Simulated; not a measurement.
# TlF: strain and displacement

```yaml
crystal:
  lattice:
    - [-1.88550, 1.88550, 3.05750]
    - [1.88550, -1.88550, 3.05750]
    - [1.88550, 1.88550, -3.05750]
  atoms:
    - { symbol: Tl, position: [0.00000, 0.00000, 0.00000] }
    - { symbol: F, position: [0.50000, 0.50000, 0.00000] }
```

Atoms are numbered in the order listed.

The conventional cell has a = 3.771 Å, b = 3.771 Å, c = 6.115 Å, α = 90.00°, β = 90.00°, γ = 90.00°. Tl (atom 1) has 6 F at 2.67 to 3.06 Å as nearest neighbours. F (atom 2) has 6 Tl at 2.67 to 3.06 Å as nearest neighbours.

The cell is COD entry 1542071, as deposited and not checked against the literature; nothing was relaxed.

No spin–orbit coupling, which matters for the heavy atoms here.

Level of theory: DFT, LDA, all-electron LAPW, scalar-relativistic.

Settings: a Γ-centred 10×10×10 k mesh, Fermi–Dirac smearing of 0.02 eV, basis error target 0.25 meV/atom, no spin polarisation.

The unchanged cell is at -2.24 GPa.

x, y and z are the Cartesian axes of the cell as listed; fractional coordinates follow a strain, and an engineering shear is twice the off-diagonal strain component.

Problem. One change gave: energy change under 1 meV/atom; stress change (xx, yy, zz, yz, xz, xy) 0.01, 0.01, 0.00, 0.05, 0.05, 0.26 GPa, compression positive; gap on the k mesh 1.82 → 1.80 eV. Which change was it?
A. equal xy, yz and zx engineering shear strains of -2 %
B. equal xy, yz and zx engineering shear strains of +1 %
C. equal xy, yz and zx engineering shear strains of -1 %
D. equal xy, yz and zx engineering shear strains of +2 %

Solution. C. For equal xy, yz and zx engineering shear strains of -2 %: energy change under 1 meV/atom; stress change (xx, yy, zz, yz, xz, xy) 0.04, 0.04, 0.01, 0.09, 0.09, 0.53 GPa, compression positive; gap on the k mesh 1.82 → 1.77 eV. For equal xy, yz and zx engineering shear strains of +1 %: energy change under 1 meV/atom; stress change (xx, yy, zz, yz, xz, xy) 0.01, 0.01, 0.00, -0.05, -0.05, -0.26 GPa, compression positive; gap on the k mesh 1.82 → 1.80 eV. For equal xy, yz and zx engineering shear strains of +2 %: energy change under 1 meV/atom; stress change (xx, yy, zz, yz, xz, xy) 0.04, 0.04, 0.01, -0.10, -0.10, -0.53 GPa, compression positive; gap on the k mesh 1.82 → 1.77 eV.

Cost: 5 timed runs behind this (inputs of 2 atoms) took 46 to 77 s of wall time each (median 73 s), on one thread of Arm Neoverse V2 or Intel Xeon Platinum 8488C (Sapphire Rapids). Launch command: `dft run input.yaml --threads 1 --pin off --max-ram 3072MiB --backend cpu --events-out ev --progress --plain --runs-dir out`. The hosts were shared, and the program was a development build.
